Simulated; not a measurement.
Energy ranking of LiC structures

Theory: DFT PBE, scalar-relativistic, plane waves, PAW. All cells share a 420 eV cutoff and Γ-centred k meshes spaced at most about 0.3 Å⁻¹ (about 0.25 or finer for metals, 2π included). No spin polarisation.

Energies over the elements count from the elements' standard structures at the same level, with no fitted energy shifts.

Temperature and zero-point effects are left out. The comparison covers the computed candidates alone. Kohn–Sham gaps at this level usually fall short of measured ones. The reference form of C is held partly by dispersion forces, which this level lacks.

Invented guesses and database cells were relaxed alike, and ends that match in structure were merged. ΔE counts from the first row. Coordination counts C atoms around Li (those within 1.25 times the shortest such distance or 1.15 times the sum of covalent radii). The ends were matched against large subsets of the Crystallography Open Database and the Materials Project, so a missing match doesn't prove that a structure is unreported.

```csv
#,reached from,type and space group,atoms,Å³/atom,coordination,ΔE (meV/atom),gap on mesh (eV),in databases
1,a cell as deposited in COD,Immm (No. 71),4,11.8,Li 6,0,3.31,COD
2,"4-, 6-connected net, elements by coordination","FeB, Pnma (No. 62)",8,8.5,Li 7,122,0.00,no match
3,close-packed metal layers stacked AB,P6_3/mmc (No. 194),4,8.2,Li 6,559,0.00,no match
```

The lowest: Space group Immm (No. 71), orthorhombic, a = 3.629 Å, b = 4.830 Å, c = 5.370 Å. Around Li lie 2 C at 2.20 Å, 4 C at 2.38 Å and 1 Li at 2.56 Å; C has 1 C at 1.26 Å, 2 Li at 2.20 Å and 4 Li at 2.38 Å. Its energy over the elements is +0.001 eV/atom. It is a structure that the Crystallography Open Database (COD) lists.

```cif
data_structure
_symmetry_space_group_name_H-M 'P 1'
_symmetry_Int_Tables_number 1
_cell_length_a 4.0414
_cell_length_b 4.0414
_cell_length_c 4.0414
_cell_angle_alpha 126.650
_cell_angle_beta 106.603
_cell_angle_gamma 96.738
_cell_volume 47.06
loop_
_atom_site_label
_atom_site_type_symbol
_atom_site_fract_x
_atom_site_fract_y
_atom_site_fract_z
_atom_site_occupancy
Li1 Li 0.73804 0.23804 0.50000 1
Li2 Li 0.26196 0.76196 0.50000 1
C1 C 0.13020 0.00000 0.13020 1
C2 C 0.86980 0.00000 0.86980 1
```

The second: Space group Pnma (No. 62), orthorhombic, a = 6.190 Å, b = 2.563 Å, c = 4.299 Å. Li has 7 C at 2.17–2.47 Å and 8 Li at 2.56–2.70 Å; around C lie 2 C at 1.45 Å and 7 Li at 2.17–2.47 Å. Counting C atoms around Li, the first has Li 6 and the second has Li 7. The first holds C–C pairs (shortest 1.26 Å); the second holds C–C chains (shortest 1.45 Å). Cells relaxed within their symmetry can be saddle points.

```cif
data_structure
_symmetry_space_group_name_H-M 'P 1'
_symmetry_Int_Tables_number 1
_cell_length_a 6.1896
_cell_length_b 2.5628
_cell_length_c 4.2985
_cell_angle_alpha 90.000
_cell_angle_beta 90.000
_cell_angle_gamma 90.000
_cell_volume 68.19
loop_
_atom_site_label
_atom_site_type_symbol
_atom_site_fract_x
_atom_site_fract_y
_atom_site_fract_z
_atom_site_occupancy
Li1 Li 0.16762 0.75000 0.89432 1
Li2 Li 0.33238 0.25000 0.39432 1
Li3 Li 0.66762 0.75000 0.60568 1
Li4 Li 0.83238 0.25000 0.10568 1
C1 C 0.98901 0.25000 0.57706 1
C2 C 0.51099 0.75000 0.07706 1
C3 C 0.48901 0.25000 0.92294 1
C4 C 0.01099 0.75000 0.42294 1
```

Some candidate types were left out of the draw beforehand, so a known form may be missing.
